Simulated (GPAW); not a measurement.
# VRu (P4/mmm) in GPAW: reference runs

How does VRu come out in PBE? The cell is run as given.

All numbers are computed with GPAW 26.7.0; they aren't measurements. Logs are shortened: lines on timing, memory, paths and dates and some standing lists are left out, and cuts for length are marked. The log counts tension as positive stress, the text compression.

## Step 1: The crystal as given

The structure is tetragonal, space group P4/mmm (No. 123). Conventional cell: a = 2.944 Å, b = 2.944 Å, c = 3.126 Å, α = 90.00°, β = 90.00°, γ = 90.00°. Ru (site symmetry 4/mmm) is surrounded by 8 V at 2.60 Å and 4 Ru at 2.94 Å. Around V (site symmetry 4/mmm) lie 8 Ru at 2.60 Å and 4 V at 2.94 Å.

## Step 2: Single point, PBE, collinear spin, ferromagnetic start

Contents of run.py:

```python
from ase import Atoms
from ase.dft.bandgap import bandgap
from ase.io import write
from ase.units import Bohr, GPa
from gpaw import GPAW, PW
from gpaw.elf import elf_from_dft_calculation

atoms = Atoms(['Ru', 'V'],
              cell=[[2.944, 0.0, 0.0],
                    [0.0, 2.944, 0.0],
                    [0.0, 0.0, 3.126]],
              scaled_positions=[[0.0, 0.0, 0.0],
                                [0.5, 0.5, 0.5]],
              pbc=True)
atoms.set_initial_magnetic_moments([1.0, 2.0])

calc = GPAW(mode=PW(600),
            xc='PBE',
            kpts={'size': (9, 9, 9), 'gamma': True},
            occupations={'name': 'fermi-dirac', 'width': 0.05},
            nbands=28,
            convergence={'density': 1e-05, 'energy': 1e-05},
            maxiter=150,
            txt='gpaw.txt')
atoms.calc = calc
energy = atoms.get_potential_energy()
forces = atoms.get_forces()
stress = atoms.get_stress()
calc.write('gs.gpw')
write('result.traj', atoms)
print(f'Energy: {energy:.6f} eV')
print('Forces (eV/A):')
print(forces.round(4))
print('Stress (GPa):', (stress / GPa).round(3))
print('Moments:', calc.get_magnetic_moments().round(3))
print('Fermi level:', round(calc.get_fermi_level(), 4), 'eV')
print(f'Gap: {bandgap(calc)[0]:.4f} eV, direct: {bandgap(calc, direct=True)[0]:.4f} eV')

# fields on the real-space grid
write('density.cube', atoms, data=calc.get_pseudo_density() * Bohr**3)
write('potential.cube', atoms, data=calc.get_electrostatic_potential())
write('spin.cube', atoms, data=(calc.get_pseudo_density(spin=0) - calc.get_pseudo_density(spin=1)) * Bohr**3)
write('elf.cube', atoms, data=elf_from_dft_calculation(calc).data)
```

Potentials or basis: GPAW PAW data sets (gpaw-data 1.2.1), pw.

On the command line:

```console
$ OMP_NUM_THREADS=1 python run.py
```

gpaw.txt:

```text
__  _  _
 | _ |_)|_||  |
 |__||  | ||/\| - 26.7.0

Input parameters:
  mode=PW(ecut=600.0),
  convergence={'density': 1e-05, 'energy': 1e-05},
  kpts=MonkhorstPack(size=(9, 9, 9), gamma=True),
  maxiter=150,
  nbands=28,
  occupations=Occupations(name='fermi-dirac', width=0.05),
  xc=XC(name='PBE')

Diagonalizing LCAO Hamiltonian
Converting LCAO to pw mode
   .------.
  /|      |
 * |      |
 | |  V   |
 | .------.
 |/      /
 Ru-----*

Atoms  # Å, Bohr magnetons
|   | symbol |        x |        y |        z |    initial magnetic moments |
|---|--------|----------|----------|----------|-----------------------------|
| 0 |     Ru | 0.000000 | 0.000000 | 0.000000 | ( 0.0000,  0.0000,  1.0000) |
| 1 |      V | 1.472000 | 1.472000 | 1.563000 | ( 0.0000,  0.0000,  2.0000) |

Unit cell  # Å
| periodic |        x |        y |        z |  lengths |    angles |
|----------|----------|----------|----------|----------|-----------|
|      yes | 2.944000 | 0.000000 | 0.000000 | 2.944000 | 90.000000 |
|      yes | 0.000000 | 2.944000 | 0.000000 | 2.944000 | 90.000000 |
|      yes | 0.000000 | 0.000000 | 3.126000 | 3.126000 | 90.000000 |

Number of symmetries: 16
Symmetry operations  # r_c * U_cc + t_c -> r_c
|    | kind |            matrix            |
|----|------|------------------------------|
|  0 |  E   |  1, 0, 0,  0, 1, 0,  0, 0, 1 |
|  1 |  σ   |  1, 0, 0,  0, 1, 0,  0, 0,-1 |
|  2 |  σ   |  1, 0, 0,  0,-1, 0,  0, 0, 1 |
|  3 |  C2  |  1, 0, 0,  0,-1, 0,  0, 0,-1 |
|  4 |  σ   |  0, 1, 0,  1, 0, 0,  0, 0, 1 |
|  5 |  C2  |  0, 1, 0,  1, 0, 0,  0, 0,-1 |
|  6 |  C4  |  0, 1, 0, -1, 0, 0,  0, 0, 1 |
|  7 |  S4  |  0, 1, 0, -1, 0, 0,  0, 0,-1 |
|  8 |  C4  |  0,-1, 0,  1, 0, 0,  0, 0, 1 |
|  9 |  S4  |  0,-1, 0,  1, 0, 0,  0, 0,-1 |
| 10 |  σ   |  0,-1, 0, -1, 0, 0,  0, 0, 1 |
| 11 |  C2  |  0,-1, 0, -1, 0, 0,  0, 0,-1 |
| 12 |  σ   | -1, 0, 0,  0, 1, 0,  0, 0, 1 |
| 13 |  C2  | -1, 0, 0,  0, 1, 0,  0, 0,-1 |
| 14 |  C2  | -1, 0, 0,  0,-1, 0,  0, 0, 1 |
| 15 |  i   | -1, 0, 0,  0,-1, 0,  0, 0,-1 |

BZ-sampling:
  Number of BZ points: 729
  Number of IBZ points: 75

  Monkhorst-Pack size: [9, 9, 9]
  Monkhorst-Pack shift: [0, 0, 0]

K-points  # in reciprocal-cell coordinates
|     |                                coordinates |     weight |
|-----|--------------------------------------------|------------|
|   0 | (  0.00000000,   0.00000000,   0.00000000) | 0.00137174 |
|   1 | (  0.00000000,   0.00000000,   0.11111111) | 0.00274348 |
|   2 | (  0.00000000,   0.00000000,   0.22222222) | 0.00274348 |
|   3 | (  0.00000000,   0.00000000,   0.33333333) | 0.00274348 |
|   4 | (  0.00000000,   0.00000000,   0.44444444) | 0.00274348 |
|   5 | (  0.11111111,   0.00000000,   0.00000000) | 0.00548697 |
|   6 | (  0.11111111,   0.00000000,   0.11111111) | 0.01097394 |
|   7 | (  0.11111111,   0.00000000,   0.22222222) | 0.01097394 |
|   8 | (  0.11111111,   0.00000000,   0.33333333) | 0.01097394 |
|   9 | (  0.11111111,   0.00000000,   0.44444444) | 0.01097394 |
| ... |                                            |            |
|  74 | (  0.44444444,   0.44444444,   0.44444444) | 0.01097394 |

Plane wave coefficients: 917
Cutoff: 600.0 eV

Spin-components: 2 (collinear spins)
Bands:           28
Projectors:      12
Spin-degeneracy: 1
Datatype:        complex128

Parallelization:
  kpt:    1
  domain: 1
  band:   1

Density:
  Valence electrons: 29.0
  Components: 2
  Grid points: [18 18 18]
  Charge: 0.0  # |e|

Potential:
  Grid points: [18 18 18]

species:
  Ru:
    name:    Ruthenium
    Z:       44.0
    valence: 16
    core:    28
    charge:  0.0  # [|e|]
    compensation charges:
      type: gauss
      rc: 0.39  # [Å]
      lmax: 2
    cutoffs:
      filter: 2.16  # [Å]
      core: 1.30  # [Å]
    projectors
    | kind |    occ | energy [eV] | rcut [Å] |
    |------|--------|-------------|----------|
    |   4s |  2.000 |     -76.316 |    1.281 |
    |   5s |  1.000 |      -4.236 |    1.281 |
    |   4p |  6.000 |     -46.423 |    1.286 |
    |   5p |  0.000 |      -0.913 |    1.286 |
    |   4d |  7.000 |      -5.203 |    1.254 |
    |    d |        |      22.008 |    1.254 |

    Using partial waves for Ru as LCAO basis

  V:
    name:    Vanadium
    Z:       23.0
    valence: 13
    core:    10
    charge:  0.0  # [|e|]
    compensation charges:
      type: gauss
      rc: 0.37  # [Å]
      lmax: 2
    cutoffs:
      filter: 2.14  # [Å]
      core: 0.96  # [Å]
    projectors
    | kind |    occ | energy [eV] | rcut [Å] |
    |------|--------|-------------|----------|
    |   3s |  2.000 |     -70.222 |    1.254 |
    |   4s |  2.000 |      -4.702 |    1.254 |
    |   3p |  6.000 |     -44.043 |    1.281 |
    |   4p |  0.000 |      -1.444 |    1.281 |
    |   3d |  3.000 |      -5.164 |    1.169 |
    |    d |        |      22.047 |    1.169 |

    Using partial waves for V as LCAO basis

Reference energy: -149065.620545  # eV

eigensolver:
  PPCG
  Converge bands: occupied
  niter=2

density mixing:
  MSR1-Mixer
  Pratt-step length: 0.05
  Maximum mixing coefficient: 0.75
  Old densities: 10
  SVD Regularization: 0.005
  Good broyden scale: 1.0
  Trust region scale: 1.0
  Backstep threshold: 4.0
  History deletion threshold: 6.0
  Fourier metric: weight=20.0, sigma=0.015

occupation numbers:
  Fermi-Dirac:
    width: 0.0500  # eV

poisson solver:
  ecut: 4800.0  # eV

xc functional:
  name: PBE with 2 nearest neighbor stencil

convergence criteria:
- Maximum integral of absolute [dens]ity change: 1e-05 electrons / valence electron
- Maximum [total energy] change in last 3 cyles: 1e-05 eV / valence electron
- Maximum integral of absolute [eigenst]ate change: 4e-08 eV^2 / valence electron
maximum number of iterations: 150

SCF iterations
|iter     | |      energy | eigst |  dens |  magmom |
|---------|-|-------------|-------|-------|---------|
|iter:   1| |  -18.897155 | +0.10 |       |  +2.9981|
|iter:   2| |  -18.426704 | -2.58 | -0.87 |  +2.8969|
|iter:   3| |  -18.191785 | -2.55 | -0.96 |  +2.4514|
|iter:   4| |  -18.289634 | -2.89 | -1.15 |  +1.8072|
|iter:   5| |  -18.354443 | -3.50 | -1.38 |  +1.2715|
|iter:   6| |  -18.380228 | -3.82 | -1.69 |  +0.7015|
|iter:   7| |  -18.382238 | -4.67 | -2.09 |  +0.6450|
|iter:   8| |  -18.384899 | -4.11 | -2.34 |  +0.5274|
|iter:   9| |  -18.385150 | -5.24 | -2.57 |  +0.5172|
|iter:  10| |  -18.385009c| -5.15 | -3.01 |  +0.4969|
|iter:  11| |  -18.384977c| -6.11 | -3.49 |  +0.4902|
|iter:  12| |  -18.384938c| -6.67 | -3.80 |  +0.4841|
|iter:  13| |  -18.384877c| -6.46 | -4.03 |  +0.4757|
|iter:  14| |  -18.384842c| -7.12 | -4.28 |  +0.4714|
|iter:  15| |  -18.384820c| -7.66c| -4.54 |  +0.4687|
|iter:  16| |  -18.384808c| -8.16c| -4.90 |  +0.4671|
|iter:  17| |  -18.384803c| -7.94c| -5.40c|  +0.4664|

Converged in 17 steps
Energy contributions relative to reference atoms: (reference = -149065.620545)

Energy contributions:
  Kinetic:          -4.503785
  Coulomb:          -0.394907
  Zero:             -0.020143
  External:          0.000000
  Xc:              -13.451828
  Entropy:          -0.028281
  Spinorbit:         0.000000
  ----------------------------
  Free energy:     -18.398944
  Extrapolated:    -18.384803

dipole moment: (-10.292275, -10.292275, -10.928550)  # |e|*Ang

Total magnetic moment: (0.000000, 0.000000, 0.466442)

Local magnetic moments
|        x |        y |        z |
|----------|----------|----------|
| 0.000000 | 0.000000 | 0.004664 |  # Ru   0
| 0.000000 | 0.000000 | 0.410171 |  # V    1

Fermi level: 12.053
Eigenvalues  # (at kpt = [0.000, 0.000, 0.000])
| band index |      eig [eV] | occ [0-1] |      eig [eV] | occ [0-1] |
|------------|---------------|-----------|---------------|-----------|
|          0 |       -61.069 |     1.000 |       -61.062 |     1.000 |
|        ... |               |           |               |           |
|          6 |       -26.698 |     1.000 |       -26.280 |     1.000 |
|          7 |       -26.698 |     1.000 |       -26.280 |     1.000 |
|          8 |         4.153 |     1.000 |         4.243 |     1.000 |
|          9 |         6.438 |     1.000 |         6.528 |     1.000 |
|         10 |         6.565 |     1.000 |         6.667 |     1.000 |
|         11 |         9.855 |     1.000 |         9.984 |     1.000 |
[... 8 lines left out ...]
|         20 |        21.991 |     0.000 |        22.102 |     0.000 |
|         21 |        21.991 |     0.000 |        22.102 |     0.000 |
|        ... |               |           |               |           |
|         27 |        32.875 |     0.000 |        33.013 |     0.000 |

No gap
No difference between direct/indirect transitions

Forces  # eV/Ang
|       x |       y |       z |
|---------|---------|---------|
| 0.00000 | 0.00000 | 0.00000 |  # Ru   0
| 0.00000 | 0.00000 | 0.00000 |  # V    1

Stress tensor  # eV/Ang^3
|         x |         y |        z |
|-----------|-----------|----------|
| -0.020698 |  0.000000 | 0.000000 |
|  0.000000 | -0.020698 | 0.000000 |
|  0.000000 |  0.000000 | 0.003993 |

# Writing to gs.gpw (mode='')
```

It took 2.3 min on 1 thread of Arm Neoverse V1, shared host; peak memory 0.21 GiB.

Results:

```
Free energy            : -18.3989 eV
Pressure               : 2.0 GPa
Band gap on the k mesh : none (metal or under the smearing width)
Net moment             : 0.47 μB per cell
Site moments           : Ru +0.00; V +0.41 μB
```

Stress tensor (GPa, compression positive):
```
 3.32  0.00  0.00
 0.00  3.32  0.00
 0.00  0.00 -0.64
```
